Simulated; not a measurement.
**TePd under changes of volume**

One of the cells (21.171 Å³/atom); the others are scaled copies at fixed shape and fractional positions:

```
Te Pd
1.0
     4.15210    0.00000    0.00000
    -2.07605    3.59582    0.00000
     0.00000    0.00000    5.67190
Te Pd
2 2
Cartesian
  2.0761 1.1986 4.2539
  0.0000 2.3972 1.4180
  0.0000 0.0000 2.8359
  0.0000 0.0000 0.0000
```

```yaml
Program: an electronic-structure code
Functional: PBEsol
Potentials_or_basis: all-electron LAPW, scalar-relativistic
Cutoff: 256 eV (chosen from the basis error)
Basis_error_allowed: 0.001 eV/atom
k_mesh: 7 × 7 × 5
Occupations: fermi-dirac, width 0.05 eV
Spin: no spin polarisation
```

```csv
volume (Å³/atom),energy over the lowest point (meV/atom),pressure (GPa)
19.900,24.81,7.5
20.324,9.20,4.4
20.747,1.23,1.7
21.171,0.00,-0.7
21.594,?,?
22.018,14.77,-4.7
22.441,29.45,-6.3
```

Task: What does the run at 21.594 Å³/atom give?

Result: Energy over the lowest point 4.74 meV/atom; pressure -2.8 GPa.

Worked out: A Birch-Murnaghan fit of order 3 (a polynomial in V^(-2/3)) to the other rows has its minimum at 21.04 Å³/atom with B0 = V·E''(V) = 116 GPa and B' = 5.1 at fixed shape and positions, which overstates the stiffness. It gives 4.73 meV/atom at 21.594 Å³/atom, against the run's 4.74, and -dE/dV = -2.8 GPa, against -2.8.

Energies are extrapolated to zero smearing.

Timing: 7 timed runs behind this (PBEsol single point; inputs of 4 atoms) took 13 to 15 s of wall time each (median 13 s), on 2 threads of Arm Neoverse V2. Launch command: `dft run input.yaml --threads 2 --pin off --max-ram 8192MiB --backend cpu --events-out ev --progress --plain --runs-dir out`. The hosts were shared, and the program was a development build.
